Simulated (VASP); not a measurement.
# Band structure: k-point mesh in 8 materials

VASP 6.6.1, band structure. Wanted: band energies at the path's corners within 0.006 eV; gap on the path within 0.003 eV.

For each material the setting was tightened step by step while the others stayed fixed. A value counts as enough if it and every tighter one keep the quantity within half of the tolerance of the tightest run.

| Material | Functional | Band energies at the path's corners: mesh (spacing, 1/Å) | Gap on the path: mesh (spacing, 1/Å) |
|---|---|---|---|
| CdS (P3m1) | PBEsol | 8 × 8 × 5 (0.22) | 8 × 8 × 5 (0.22) |
| YN (Fm-3m) | PBE | 10 × 10 × 10 (0.22) | 10 × 10 × 10 (0.22) |
| EuS (Fm-3m) | PBE+U | 7 × 7 × 7 (0.26) | 5 × 5 × 5 (0.37) |
| AlP (F-43m) | TB-mBJ | 7 × 7 × 7 (0.29) | 7 × 7 × 7 (0.29) |
| K₂S (Fm-3m) | LAK | 4 × 4 × 4 (0.37) | 4 × 4 × 4 (0.37) |
| KZnF₃ (Pm-3m) | PBE | 3 × 3 × 3 (0.52) | 3 × 3 × 3 (0.52) |
| LiH (Fm-3m) | LAK | 5 × 5 × 5 (0.53) | 5 × 5 × 5 (0.53) |
| RbBr (Fm-3m) | r2SCAN | 3 × 3 × 3 (0.53) | 4 × 4 × 4 (0.40) |

The spacing is the largest over the three reciprocal axes, with the factor 2π.

Run times: 8 timed runs behind this (inputs of 2 to 5 atoms) took 10 min to 2.7 h of wall time each (median 38 min), on 1 to 2 MPI ranks of various AMD EPYC and Intel Xeon processors. The hosts were shared with other jobs, which can slow a run.
